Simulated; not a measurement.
# How much do the gradients of K2GeF6 depend on the method?

Cell: a computed structure from the Materials Project (it need not be an observed phase), taken as it stands.

Space group P6_3mc (No. 186); a = 5.6850, c = 9.2268 Å, γ = 120.00°.

| site | Wyckoff | site symmetry | x | y | z |
| --- | --- | --- | --- | --- | --- |
| K1 | 2a | 3m. | 0.0000 | 0.0000 | 0.0973 |
| K3 | 2b | 3m. | 0.6667 | 0.3333 | 0.3734 |
| Ge | 2b | 3m. | 0.6667 | 0.3333 | 0.7574 |
| F7 | 6c | .m. | 0.5177 | 0.4823 | 0.6419 |
| F13 | 6c | .m. | 0.1802 | 0.8198 | 0.3654 |

One atom of each set is listed.

First run. The numbers come from a DFT calculation (PBE, plane waves and PAW, scalar-relativistic, 420 eV cutoff, Γ-centred 5×5×3 k-points, Fermi–Dirac smearing 0.02 eV).

```
site  V_zz (10²¹ V/m²)     η
  K1              0.50  0.00
  K3             -0.26  0.00
  Ge              0.46  0.00
  F7             12.10  0.01
 F13             13.41  0.12
```

Second run. The same atoms and settings, except that the functional is r2SCAN and the cutoff is 500 eV.

**Question.** Given the first result, estimate the second.

**Answer.** 

| site | V_zz | η | change of V_zz |
| --- | --- | --- | --- |
| K1 | 0.49 | 0.00 | -0.01 |
| K3 | -0.27 | 0.00 | -0.01 |
| Ge | 0.47 | 0.00 | +0.01 |
| F7 | 12.15 | 0.01 | +0.05 |
| F13 | 13.42 | 0.11 | +0.01 |

The largest change of V_zz is on F7, from 12.10 to 12.15. In per cent, |V_zz| changes by -2 on K, 0 on F (all sites that start above 0.5).

For the first run: The largest force is 0.4 eV/Å, so the atoms aren't at the calculated equilibrium and relaxing them would move these values.

Of two timed runs behind this (inputs of 18 atoms), the shorter needed 34 s of wall time and the longer 74 s, on one thread of Arm Neoverse V1. Launch command: `dft run input.yaml --threads 1 --pin off --max-ram 2560MiB --backend cpu --events-out ev --progress --plain --runs-dir out`. The hosts were shared, so the times are rough. The program was a development build.
